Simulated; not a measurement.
**YHg: symmetry broken, then relaxed**

The calculation used DFT PBE, scalar-relativistic, plane waves, PAW. The runs took a 420 eV cutoff, a Γ-centred 8×8×8 mesh and Gaussian smearing (0.15 eV). Spin–orbit coupling is left out, which can shift energies with elements as heavy as these. No spin polarisation. Energies are free energies at this smearing, counted from the undisturbed cell; pressure is positive in compression.

The starting cell (relaxed at this level; it needn't be the usual structure):

```
Y Hg
1.0
    -3.72741    0.00000   -3.72741
     0.00000   -3.72741   -3.72741
    -3.72741   -3.72741    0.00000
Y Hg
2 2
Direct
  0.25000 0.25000 0.25000
  0.75000 0.75000 0.75000
  0.00000 0.00000 0.00000
  0.50000 0.50000 0.50000
```

The atoms are displaced (Å, in the unstrained cell):

```
atom ux uy uz
  Y1   0.167  -0.087   0.353
  Y2   0.167  -0.087   0.353
 Hg3  -0.167   0.087  -0.353
 Hg4  -0.167   0.087  -0.353
```

The atoms are then relaxed in that fixed cell.

Problem. Does the relaxation return to the undisturbed structure?

Solution. Yes (up to a choice of domain or origin): same space group and volume, and an energy 0.0 meV/atom from it. The disturbance itself cost 491.8 meV/atom. The final space group reads Pm-3m (tolerance 0.05 Å) and the volume changes by 0.00 %.

Final structure:

```xyz
4
Lattice="-3.7274 0.0000 -3.7274 0.0000 -3.7274 -3.7274 -3.7274 -3.7274 0.0000" Properties=species:S:1:pos:R:3 pbc="T T T"
Y    -1.8637   -1.8637   -1.8637
Y    -5.5911   -5.5911   -5.5911
Hg    0.0000   -3.7274   -3.7274
Hg   -3.7274   -3.7274   -3.7274
```

The relaxation, step by step (energy from the first step):

```tsv
step	ΔE (meV/atom)	largest force component (eV/Å)	pressure (GPa)
1	0.0	2.533	n/a
2	-398.8	0.848	n/a
3	-491.6	0.027	n/a
4	-491.6	0.027	n/a
5	-491.8	0.000	n/a
```

Frames along the relaxation (Å, eV/Å):

```xyz
4
Lattice="-3.727 0.000 -3.727 0.000 -3.727 -3.727 -3.727 -3.727 0.000" Properties=species:S:1:pos:R:3:forces:R:3 pbc="T T T" step=1
Y    -1.697   -1.951   -1.511   -2.151    1.370   -2.533
Y    -5.424   -5.678   -5.238   -2.151    1.370   -2.533
Hg   -0.167    0.087   -0.353    2.151   -1.370    2.533
Hg   -3.894   -3.640   -4.080    2.151   -1.370    2.533
4
Lattice="-3.727 0.000 -3.727 0.000 -3.727 -3.727 -3.727 -3.727 0.000" Properties=species:S:1:pos:R:3:forces:R:3 pbc="T T T" step=2
Y    -1.799   -1.901   -1.669   -0.416    0.250   -0.848
Y    -5.527   -5.628   -5.396   -0.416    0.250   -0.848
Hg   -0.064    0.037   -0.195    0.416   -0.250    0.847
Hg   -3.792   -3.690   -3.922    0.416   -0.250    0.847
4
Lattice="-3.727 0.000 -3.727 0.000 -3.727 -3.727 -3.727 -3.727 0.000" Properties=species:S:1:pos:R:3:forces:R:3 pbc="T T T" step=3
Y    -1.857   -1.868   -1.857   -0.027    0.017   -0.026
Y    -5.584   -5.595   -5.585   -0.027    0.017   -0.026
Hg   -0.007    0.004   -0.006    0.026   -0.016    0.025
Hg   -3.734   -3.723   -3.734    0.026   -0.016    0.025
4
Lattice="-3.727 0.000 -3.727 0.000 -3.727 -3.727 -3.727 -3.727 0.000" Properties=species:S:1:pos:R:3:forces:R:3 pbc="T T T" step=4
Y    -1.857   -1.868   -1.857   -0.027    0.016   -0.025
Y    -5.584   -5.595   -5.585   -0.027    0.016   -0.025
Hg   -0.007    0.004   -0.006    0.027   -0.016    0.025
Hg   -3.734   -3.723   -3.734    0.027   -0.016    0.025
4
Lattice="-3.727 0.000 -3.727 0.000 -3.727 -3.727 -3.727 -3.727 0.000" Properties=species:S:1:pos:R:3:forces:R:3 pbc="T T T" step=5
Y    -1.864   -1.864   -1.864    0.000    0.000    0.000
Y    -5.591   -5.591   -5.591    0.000    0.000    0.000
Hg    0.000    0.000    0.000    0.000    0.000    0.000
Hg   -3.727   -3.727   -3.727    0.000    0.000    0.000
```

Cost: 3 runs of about 3.7 core-minutes in all, on Intel Xeon 6975P-C (Granite Rapids) (shared hosts).